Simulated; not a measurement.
# CoAs2: properties at the relaxed cell

This session takes CoAs2 and sets out to relax it again with other functionals.

Computed with an electronic-structure code (DFT PBE, scalar-relativistic, plane waves, PAW, unless a step's input says otherwise).

1 further run of the same task is left out (set aside as unsound or not needed).

## Step 1: The starting structure

It takes space group Pnnm (No. 58, orthorhombic). The conventional cell has a = 5.113 Å, b = 5.900 Å, c = 3.118 Å, α = 90.00°, β = 90.00°, γ = 90.00°. Co (site symmetry 2/m) is surrounded by 6 As at 2.35 to 2.37 Å. Around As (site symmetry m) lie 3 Co at 2.35 to 2.37 Å and 1 As at 2.51 Å.

Coordinates:

```
Co As
1.0
     5.11344    0.00000    0.00000
     0.00000    5.89969    0.00000
     0.00000    0.00000    3.11767
Co As
2 4
Direct
  0.50000 0.50000 0.50000
  0.00000 0.00000 0.00000
  0.68814 0.13608 0.50000
  0.31186 0.86392 0.50000
  0.18814 0.36392 0.00000
  0.81186 0.63608 0.00000
```

It goes back to an entry of the Materials Project, which need not be the stable form.

This cell was relaxed beforehand with the same method: volume 15.68 Å³/atom, gap on the mesh none (metal).

## Step 2: The cell under PBEsol

Contents of input.yaml:

```yaml
crystal:
  lattice:
    - [5.1134379873, 0.0, 0.0]
    - [0.0, 5.8996937345, 0.0]
    - [0.0, 0.0, 3.1176704923]
  atoms:
    - { symbol: Co, position: [0.5, 0.5, 0.5] }
    - { symbol: Co, position: [0.0, 0.0, 0.0] }
    - { symbol: As, position: [0.6881405763, 0.1360823974, 0.5] }
    - { symbol: As, position: [0.3118594237, 0.8639176026, 0.5] }
    - { symbol: As, position: [0.1881405763, 0.3639176026, 0.0] }
    - { symbol: As, position: [0.8118594237, 0.6360823974, 0.0] }
basis:
  ecutwfc: 420
kpoints:
  mp_grid: { grid: [8, 6, 12] }
hamiltonian:
  xc: pbesol
scf:
  occupations: { method: gaussian, width: 0.1 }
output:
  forces: true
  stress: true
  eigenvalues: true
relax:
  adjacent_minimum: "off"
  f_tol: 0.005
  max_steps: 50
  cell: { stress_tol: 0.05 }
```

Launch:

```sh
$ dft run input.yaml --threads 1 --pin off --max-ram 2560MiB --backend cpu --events-out ev --progress --plain --runs-dir out
```

What it wrote:

```text
Warning: RAYON_NUM_THREADS=1 ignored (pool sized by the plan → 1); use --threads N
Engine: dft, aarch64-unknown-linux-gnu
Pseudopotentials: kind: paw
Pseudopotential: Co, paw, valence charge 17, recommended cutoff 420 eV (normal), Co.paw
Pseudopotential: As, paw, valence charge 15, recommended cutoff 420 eV (normal), As.paw
Functional definition: PBEsol
  exchange = pbesol_x
  correlation = pbesol_c
Crystal: 6 atoms, lattice volume = 94.053 Å³
Basis set: ecut = 420 eV, 1833 PW (Γ), exchange–correlation on 72×80×48 points (8 copies of the dense FFT grid, shifted against one another)
Bands: 57, of which v1, the nominal top of the filled ones, is band 47 counted from 1 (46 counted from 0)
Symmetry: 8 space group operations
Space group: Pnnm (ITA 58), of the structure as read, at distance tolerance 4.5e-5 Å
k-points: 140 of 576
Non-local potential: Co, projectors of the file, l = 0: 3, l = 1: 2, l = 2: 3, l = 3: 1
Non-local potential: As, projectors of the file, l = 0: 2, l = 1: 2, l = 2: 3, l = 3: 1
PAW form: soft (Blöchl's): semilocal exchange-correlation on the pseudo side does not see the compensation charge
PAW frozen core: Co, regenerated for the run's functional, and the local potential with it (the file was generated under x = pbe(κ = 0.804, μ = 0.2195149727645171), c = pbe(β = 0.06672455060314922))
PAW frozen core: As, regenerated for the run's functional, and the local potential with it (the file was generated under x = pbe(κ = 0.804, μ = 0.2195149727645171), c = pbe(β = 0.06672455060314922))
PAW one-centre angular grid: Co, 590 points (default); XC on 64 Gauss nodes
PAW one-centre angular grid: As, 590 points (default); XC on 64 Gauss nodes
Initial density: superposition of atomic densities (neutral atoms: chi_scale 0, normalization atom), corrected by the library's trained network
Initial wavefunctions: pseudopotential atomic-orbital guess
Functional: x = pbesol(κ = 0.804, μ = 0.12345679012345678), c = pbesol(β = 0.046)
SCF iter   1: F=—  HF=-29440.225845 eV  |F-HF|=—  |Δ(HF+E_count)|=         —  Δρ=1.25e-2  dr2=8.93e-2  ethr=1.77e-3  ⟨swp⟩=5.6  Hψ=27095  notcnv=0  defer=52
preconditioner: auto → Kerker (q_TF=auto, 2.728 Å⁻¹)  [metal: Δε(μ)=0.031 eV  Ē_g=8.339 eV  σ=0.100 eV  W_gap=0.17  n_scr=38 (ndim 8)  ℏωp=23.6 eV  f_vac=0.000  D(μ)=2.38/eV (n_scr^D=12)]
SCF iter   2: F=—  HF=-29440.216864 eV  |F-HF|=—  |Δ(HF+E_count)|=   8.98e-3  Δρ=4.42e-3  dr2=1.23e-2  ethr=9.50e-5  ⟨swp⟩=2.0  Hψ=9711  notcnv=0  defer=81
SCF iter   3: F=—  HF=-29440.215622 eV  |F-HF|=—  |Δ(HF+E_count)|=   1.24e-3  Δρ=7.89e-4  dr2=6.23e-4  ethr=1.31e-5  ⟨swp⟩=1.2  Hψ=7628  notcnv=0  defer=81
SCF iter   4: F=—  HF=-29440.215537 eV  |F-HF|=—  |Δ(HF+E_count)|=   8.51e-5  Δρ=2.83e-4  dr2=1.01e-4  ethr=6.63e-7  ⟨swp⟩=2.0  Hψ=13004  notcnv=0  defer=81
SCF iter   5: F=—  HF=-29440.215524 eV  |F-HF|=—  |Δ(HF+E_count)|=   1.36e-5  Δρ=1.67e-4  dr2=2.49e-5  ethr=1.07e-7  ⟨swp⟩=2.0  Hψ=13017  notcnv=0  defer=81
SCF iter   6: F=—  HF=-29440.215429 eV  |F-HF|=—  |Δ(HF+E_count)|=   9.42e-5  Δρ=3.94e-5  dr2=1.30e-6  ethr=2.65e-8  ⟨swp⟩=2.1  Hψ=10080  notcnv=0  defer=81
SCF iter   7: F=—  HF=-29440.215430 eV  |F-HF|=—  |Δ(HF+E_count)|=   1.88e-7  Δρ=2.00e-5  dr2=3.76e-7  ethr=1.38e-9  ⟨swp⟩=2.0  Hψ=14002  notcnv=0  defer=81
SCF iter   8: F=-29440.215430 eV  HF=-29440.215430 eV  |F-HF|=3.91e-9  |Δ(HF+E_count)|=   3.15e-8  Δρ=4.06e-6  dr2=1.36e-8  ethr=1.06e-10  ⟨swp⟩=7.7  Hψ=34446  notcnv=0
SCF 1 converged in 8 iterations: F = -29440.215430 eV  dr2 = 1.36e-8
relax step   1: F+E_penalty+E_count = -29440.21542961 eV  Δ(F+E_penalty+E_count) = +0.000e0 eV  max|allowed force component| = 7.734e-2 eV/Å  Δτ_max = 0.0000 Å  P = -5.817 GPa  Ω = 94.053 Å³  (8 SCF iters, dr2 threshold 1.00e-7 eV, accepted)
Crystal: 6 atoms, lattice volume = 90.300 Å³
Basis set: ecut = 420 eV, 1725 PW (Γ), exchange–correlation on 72×80×48 points (8 copies of the dense FFT grid, shifted against one another)
Initial density: handed on by an earlier stage of this run
Initial wavefunctions: those handed on with the density
iter 1 solved again at ethr=8.93e-5 eV; its pass at ethr=3.10e-3 eV (dr2=8.40e-2 eV) is discarded
SCF iter   1: F=—  HF=-29440.298344 eV  |F-HF|=—  |Δ(HF+E_count)|=         —  Δρ=8.53e-3  dr2=8.13e-2  ethr=8.93e-5  ⟨swp⟩=1.1  Hψ=33677  notcnv=0
preconditioner: auto → Kerker (q_TF=auto, 2.747 Å⁻¹)  [metal: Δε(μ)=0.008 eV  Ē_g=8.623 eV  σ=0.100 eV  W_gap=0.04  n_scr=38 (ndim 8)  ℏωp=24.1 eV  f_vac=0.000  D(μ)=2.09/eV (n_scr^D=8)]
SCF iter   2: F=—  HF=-29440.292559 eV  |F-HF|=—  |Δ(HF+E_count)|=   5.79e-3  Δρ=4.31e-3  dr2=2.87e-2  ethr=8.65e-5  ⟨swp⟩=1.0  Hψ=7980  notcnv=0
SCF iter   3: F=—  HF=-29440.288063 eV  |F-HF|=—  |Δ(HF+E_count)|=   4.50e-3  Δρ=1.05e-3  dr2=2.05e-3  ethr=3.06e-5  ⟨swp⟩=1.0  Hψ=7986  notcnv=0
SCF iter   4: F=—  HF=-29440.287890 eV  |F-HF|=—  |Δ(HF+E_count)|=   1.73e-4  Δρ=5.66e-4  dr2=2.09e-4  ethr=2.18e-6  ⟨swp⟩=2.0  Hψ=9406  notcnv=0
SCF iter   5: F=—  HF=-29440.287801 eV  |F-HF|=—  |Δ(HF+E_count)|=   8.92e-5  Δρ=1.93e-4  dr2=3.74e-5  ethr=2.22e-7  ⟨swp⟩=2.0  Hψ=14576  notcnv=0
SCF iter   6: F=—  HF=-29440.287794 eV  |F-HF|=—  |Δ(HF+E_count)|=   7.37e-6  Δρ=6.18e-5  dr2=4.82e-6  ethr=3.98e-8  ⟨swp⟩=2.0  Hψ=10897  notcnv=0
SCF iter   7: F=-29440.287792 eV  HF=-29440.287792 eV  |F-HF|=6.39e-7  |Δ(HF+E_count)|=   1.10e-6  Δρ=2.38e-5  dr2=5.35e-7  ethr=6.38e-10  ⟨swp⟩=3.6  Hψ=35434  notcnv=0
SCF 2 converged in 7 iterations: F = -29440.287792 eV  dr2 = 5.35e-7
relax step   2: F+E_penalty+E_count = -29440.28779180 eV  Δ(F+E_penalty+E_count) = -7.236e-2 eV  max|allowed force component| = 1.027e-1 eV/Å  Δτ_max = 0.0111 Å  P = -0.628 GPa  Ω = 90.300 Å³  energy of the carried Pulay correction = +1.468e-3 eV  (7 SCF iters, dr2 threshold 6.00e-7 eV, accepted)
Crystal: 6 atoms, lattice volume = 89.962 Å³
iter 1 solved again at ethr=1.63e-6 eV; its pass at ethr=3.10e-3 eV (dr2=1.53e-3 eV) is discarded
SCF iter   1: F=—  HF=-29440.290690 eV  |F-HF|=—  |Δ(HF+E_count)|=         —  Δρ=1.75e-3  dr2=1.57e-3  ethr=1.63e-6  ⟨swp⟩=2.0  Hψ=37820  notcnv=0
preconditioner: auto → Kerker (q_TF=auto, 2.748 Å⁻¹)  [metal: Δε(μ)=0.011 eV  Ē_g=8.633 eV  σ=0.100 eV  W_gap=0.06  n_scr=38 (ndim 8)  ℏωp=24.1 eV  f_vac=0.000  D(μ)=2.20/eV (n_scr^D=10)]
SCF iter   2: F=—  HF=-29440.290339 eV  |F-HF|=—  |Δ(HF+E_count)|=   3.51e-4  Δρ=9.09e-4  dr2=6.29e-4  ethr=1.63e-6  ⟨swp⟩=1.0  Hψ=7980  notcnv=0
SCF iter   3: F=—  HF=-29440.290143 eV  |F-HF|=—  |Δ(HF+E_count)|=   1.96e-4  Δρ=1.58e-4  dr2=3.60e-5  ethr=6.69e-7  ⟨swp⟩=2.0  Hψ=9931  notcnv=0
SCF iter   4: F=—  HF=-29440.290070 eV  |F-HF|=—  |Δ(HF+E_count)|=   7.25e-5  Δρ=5.71e-5  dr2=1.98e-6  ethr=3.83e-8  ⟨swp⟩=2.4  Hψ=12563  notcnv=0
iter 5 did not close the SCF: its close was put off for the readings that it lacked (scf_convergence_deferred on its scf_iter line)
SCF iter   5: F=-29440.290070 eV  HF=-29440.290070 eV  |F-HF|=4.87e-7  |Δ(HF+E_count)|=   2.42e-7  Δρ=1.63e-5  dr2=3.20e-7  ethr=2.10e-9  ⟨swp⟩=2.0  Hψ=12509  notcnv=0
SCF iter   6: F=-29440.290070 eV  HF=-29440.290070 eV  |F-HF|=4.21e-8  |Δ(HF+E_count)|=   2.00e-7  Δρ=8.60e-6  dr2=6.06e-8  ethr=3.41e-10  ⟨swp⟩=3.1  Hψ=31309  notcnv=0
SCF 3 converged in 6 iterations: F = -29440.290070 eV  dr2 = 6.06e-8
relax step   3: F+E_penalty+E_count = -29440.29006986 eV  Δ(F+E_penalty+E_count) = -2.278e-3 eV  max|allowed force component| = 3.480e-2 eV/Å  Δτ_max = 0.0113 Å  P = +0.141 GPa  Ω = 89.962 Å³  energy of the carried Pulay correction = +1.603e-3 eV  (6 SCF iters, dr2 threshold 6.00e-7 eV, accepted)
[... 12 lines left out ...]
relax step   4: F+E_penalty+E_count = -29440.29181522 eV  Δ(F+E_penalty+E_count) = -1.745e-3 eV  max|allowed force component| = 1.240e-2 eV/Å  Δτ_max = 0.0037 Å  P = -0.023 GPa  Ω = 90.044 Å³  energy of the carried Pulay correction = +1.570e-3 eV  (6 SCF iters, dr2 threshold 6.00e-7 eV, accepted)
[... 12 lines left out ...]
relax step   5: F+E_penalty+E_count = -29440.29190873 eV  Δ(F+E_penalty+E_count) = -9.351e-5 eV  max|allowed force component| = 5.282e-3 eV/Å  Δτ_max = 0.0015 Å  P = +0.002 GPa  Ω = 90.047 Å³  energy of the carried Pulay correction = +1.569e-3 eV  (6 SCF iters, dr2 threshold 6.25e-8 eV, accepted)
[... 12 lines left out ...]
relax step   6: F+E_penalty+E_count = -29440.29192051 eV  Δ(F+E_penalty+E_count) = -1.179e-5 eV  max|allowed force component| = 1.253e-3 eV/Å  Δτ_max = 0.0003 Å  P = -0.004 GPa  Ω = 90.062 Å³  energy of the carried Pulay correction = +1.563e-3 eV  (6 SCF iters, dr2 threshold 1.12e-8 eV, accepted)
Initial wavefunctions: pseudopotential atomic-orbital guess (no wavefunctions were taken with the density)
iter 1 solved again at ethr=1.17e-7 eV; its pass at ethr=3.10e-3 eV (dr2=1.10e-4 eV) is discarded
SCF iter   1: F=—  HF=-29440.290664 eV  |F-HF|=—  |Δ(HF+E_count)|=         —  Δρ=1.30e-4  dr2=2.31e-6  ethr=1.17e-7  ⟨swp⟩=3.1  Hψ=48539  notcnv=0
SCF iter   2: F=—  HF=-29440.290602 eV  |F-HF|=—  |Δ(HF+E_count)|=   6.14e-5  Δρ=8.68e-5  dr2=2.00e-6  ethr=2.45e-9  ⟨swp⟩=2.0  Hψ=14070  notcnv=0
SCF iter   3: F=—  HF=-29440.290602 eV  |F-HF|=—  |Δ(HF+E_count)|=   5.27e-7  Δρ=4.63e-6  dr2=4.02e-9  ethr=2.12e-9  ⟨swp⟩=2.0  Hψ=8260  notcnv=0
SCF iter   4: F=—  HF=-29440.290602 eV  |F-HF|=—  |Δ(HF+E_count)|=   5.17e-8  Δρ=4.94e-6  dr2=8.41e-9  ethr=4.28e-12  ⟨swp⟩=3.0  Hψ=17653  notcnv=0
SCF iter   5: F=—  HF=-29440.290602 eV  |F-HF|=—  |Δ(HF+E_count)|=   8.39e-9  Δρ=1.57e-6  dr2=1.88e-9  ethr=4.28e-12  ⟨swp⟩=2.0  Hψ=14576  notcnv=0
SCF iter   6: F=—  HF=-29440.290602 eV  |F-HF|=—  |Δ(HF+E_count)|=  4.51e-10  Δρ=8.14e-7  dr2=5.69e-10  ethr=2.00e-12  ⟨swp⟩=2.0  Hψ=11790  notcnv=0
SCF iter   7: F=-29440.290602 eV  HF=-29440.290602 eV  |F-HF|=7.28e-12  |Δ(HF+E_count)|=  6.55e-11  Δρ=1.13e-7  dr2=1.02e-11  ethr=1.00e-12  ⟨swp⟩=3.4  Hψ=30444  notcnv=0
SCF 7 converged in 7 iterations: F = -29440.290602 eV  dr2 = 1.02e-11
relax step   7: F+E_penalty+E_count = -29440.29060173 eV  Δ(F+E_penalty+E_count) = +1.319e-3 eV  max|allowed force component| = 1.223e-3 eV/Å  Δτ_max = 0.0000 Å  P = -0.019 GPa  Ω = 90.062 Å³  stress off target by 2.96e-2 GPa  SCF on the basis re-selected at this cell (its energy is not comparable with the rows above)  (7 SCF iters)
basis re-selected at this cell: Δ(F+E_penalty+E_count) = +1.319e-3 eV, ΔP = -0.015 GPa vs the last step (what re-selecting the basis moved, of the pressure what is left beyond the Pulay correction that the steps carried, after the strain that the cell walked since its last selection, with what the two solves' SCF thresholds leave and, on support functions, any second-order correction that the steps lacked; it is no measure of the basis error at this ecutwfc). This SCF's stress stands 2.96e-2 GPa from its target on what of the cell is left free (relax.cell.stress_tol is 5.00e-2 GPa) and its largest allowed force component is 1.22e-3 eV/Å (relax.f_tol is 5.00e-3 eV/Å): within both
SCF converged after 7 iterations
Free energy (F): -29440.290602 eV
Harris-Foulkes:  -29440.290602 eV  (|F-HF|=7.28e-12)
Internal energy: -29440.279667 eV  (E = F + TS)
E sigma→0 (E₀):  -29440.285135 eV
Entropy (-TS):   -0.010934 eV (-1.822 meV/atom)
Fermi energy:    14.913509 eV
--- Per-component energies (eV) ---
  E_band       = -1282.474129
  E_kinetic    = 1332.563198
  E_local      = -12411.216172  (includes V_loc(G=0)·N_el)
  E_nonlocal   = -1756.155019
  E_hartree    = 6172.757083
  E_xc         = -635.325890
  E_vxc        = -732.945798  (∫ρ·V_xc dr)
  E_paw        = -10142.915036  (= ΣΔE_a)
  E_vpaw       = -60.234930  (= ΣTr[D̂ρ^β])
  E_aug_tail   = 0.000176  (compensation charges beyond the density's cutoff)
  E_ewald      = -12004.230560
  E_core_change = 4.242553  (= ΣΔE_core)
  E_smearing   = -0.010934  (= −TS)
  E_closure    = -0.000000  (closes the sum)
  Σ components = -29440.290602   (vs F -29440.290602, Δ=0.00e0)
--- Forces (eV/Å), atoms counted from 1 ---
  atom   1  Co     0.00000000     0.00000000     0.00000000
  atom   2  Co     0.00000000    -0.00000000     0.00000000
  atom   3  As    -0.00116414     0.00122309    -0.00000000
  atom   4  As     0.00116414    -0.00122309     0.00000000
  atom   5  As    -0.00116414    -0.00122309    -0.00000000
  atom   6  As     0.00116414     0.00122309     0.00000000
  max |Σ_I F_I| component: 8.67e-19 eV/Å
--- Stress (GPa, compression-positive) ---
       -0.018200      -0.000000      -0.000000
       -0.000000      -0.029582       0.000000
       -0.000000       0.000000      -0.009350
  P = ⅓ Tr σ = -0.0190 GPa (-0.190 kbar)
--- Band table (eV; the first three rows and the last of 140) ---
  k-point 0: bands = ["-79.7141", "-79.7141", "-43.2911", "-43.2909", "-43.1463", "-43.1463", "-43.0529", "-43.0529", "-21.0093", "-21.0047", "-20.9703", "-20.9608", "-20.9394", "-20.9379", "-20.9362", "-20.9306", "-20.9021", "-20.8988", "-20.8958", "-20.8951", "-20.8931", "-20.8917", "-20.8881", "-20.8869", "-20.8686", "-20.8615", "-20.8488", "-20.8402", "0.0504", "3.0346", "3.8613", "4.5143", "8.1203", "9.2352", "10.6825", "10.9641", "11.7088", "11.7913", "12.5776", "12.5963", "12.7844", "13.1362", "13.5713", "13.6057", "13.6876", "13.8027", "15.2533", "15.6278", "18.1277", "19.1650", "19.3773", "19.9362", "20.0472", "20.3757", "21.1029", "21.5497", "24.4333"]
  k-point 1: bands = ["-79.7141", "-79.7140", "-43.2909", "-43.2908", "-43.1462", "-43.1462", "-43.0541", "-43.0541", "-21.0080", "-21.0035", "-20.9708", "-20.9617", "-20.9375", "-20.9366", "-20.9359", "-20.9312", "-20.9019", "-20.8992", "-20.8963", "-20.8956", "-20.8933", "-20.8909", "-20.8889", "-20.8862", "-20.8683", "-20.8615", "-20.8485", "-20.8403", "0.1511", "3.1069", "3.9414", "4.5824", "8.2336", "9.3123", "10.6520", "11.0343", "11.6908", "11.8315", "12.5758", "12.6104", "12.6607", "13.1171", "13.5063", "13.5316", "13.6531", "13.7103", "14.8026", "15.7231", "17.4542", "18.6201", "19.4358", "19.4861", "19.7153", "20.0922", "21.3461", "22.4511", "23.4246"]
  k-point 2: bands = ["-79.7139", "-79.7139", "-43.2906", "-43.2904", "-43.1460", "-43.1459", "-43.0576", "-43.0576", "-21.0044", "-21.0005", "-20.9722", "-20.9641", "-20.9372", "-20.9327", "-20.9323", "-20.9309", "-20.9014", "-20.9002", "-20.8978", "-20.8970", "-20.8937", "-20.8915", "-20.8883", "-20.8842", "-20.8677", "-20.8615", "-20.8477", "-20.8405", "0.4501", "3.3085", "4.1760", "4.7790", "8.5679", "9.5263", "10.5623", "11.2134", "11.6471", "11.7118", "11.9504", "12.6100", "12.8410", "12.9546", "13.3298", "13.3666", "13.5532", "13.5617", "14.4362", "15.7677", "16.2938", "17.4612", "17.9586", "19.2478", "19.5925", "20.1480", "21.7835", "21.8596", "24.2164"]
  k-point 139: bands = ["-79.7130", "-79.7130", "-43.2890", "-43.2890", "-43.1448", "-43.1448", "-43.0719", "-43.0719", "-20.9905", "-20.9905", "-20.9744", "-20.9744", "-20.9411", "-20.9411", "-20.9135", "-20.9135", "-20.9041", "-20.9041", "-20.9005", "-20.9005", "-20.8969", "-20.8969", "-20.8730", "-20.8730", "-20.8620", "-20.8620", "-20.8457", "-20.8457", "3.5518", "3.5518", "5.2946", "5.2946", "8.5682", "8.5682", "8.8067", "8.8067", "11.7541", "11.7541", "11.8262", "11.8262", "13.0746", "13.0746", "13.1340", "13.1340", "14.3368", "14.3368", "14.4155", "14.4155", "16.9902", "16.9902", "17.8081", "17.8081", "18.1128", "18.1128", "21.2500", "21.2500", "21.6038"]
--- Relaxed structure (6 steps of the walk, 6 accepted, 1 SCFs on fresh bases) ---
  F+E_penalty+E_count = -29440.29060173 eV   max|allowed force component| = 1.223e-3 eV/Å   (the final SCF, on the basis selected at the relaxed cell)
  cell:  # Å, volume = 90.0619 Å³
    - [5.059440879638752, 1.136899018277952e-33, -7.680795422523157e-34]
    - [1.3117116178102425e-33, 5.821709812472492, 6.246245799096394e-34]
    - [-7.01419092629695e-34, 3.300804599672336e-34, 3.0576514800278676]
  atoms:
    - { symbol: Co, position: [0.5, 0.5, 0.5] }
    - { symbol: Co, position: [1.8375931910282552e-19, 2.4503015947994028e-20, -1.8534547916218872e-34] }
    - { symbol: As, position: [0.6881143238490697, 0.13677216099639705, 0.5] }
    - { symbol: As, position: [0.3118856761509305, 0.863227839003603, 0.5] }
    - { symbol: As, position: [0.1881143238490696, 0.363227839003603, 1.5635301123816069e-34] }
    - { symbol: As, position: [0.8118856761509304, 0.6367721609963971, -2.9923483439229835e-34] }
```

Wall time 5.3 min (1 thread of Arm Neoverse V1, shared host); peak memory 0.76 GiB.

Step by step:

```
step  E - E(step 1) (eV/cell)  largest force component (eV/Å)  pressure (GPa)  volume (Å³)
   1                   0.0000                          0.0773           -5.82        94.05
   2                  -0.0724                          0.1027           -0.63        90.30
   3                  -0.0746                          0.0348            0.14        89.96
   4                  -0.0764                          0.0124           -0.02        90.04
   5                  -0.0765                          0.0053            0.00        90.05
   6                  -0.0765                          0.0013            0.00        90.06
   7                  -0.0752                          0.0012           -0.02        90.06
```

Step 1 is the start. Step 7 repeats the geometry before it on a plane-wave basis chosen anew for that cell, so its energy need not be comparable with the rows above.

|  | before | after | change |
| --- | --- | --- | --- |
| a (Å) | 5.113 | 5.059 | -1.1 % |
| b (Å) | 5.900 | 5.822 | -1.3 % |
| c (Å) | 3.118 | 3.058 | -1.9 % |
| volume (Å³/atom) | 15.68 | 15.01 | -4.2 % |
| shortest distance (Å) | 2.353 | 2.319 | -1.4 % |
| space group (0.01 Å) | Pnnm | Pnnm | same |

The run keeps the 8 symmetry operations of the start, so it could not have lowered the symmetry.

(Part 1 of 2 ends here.)
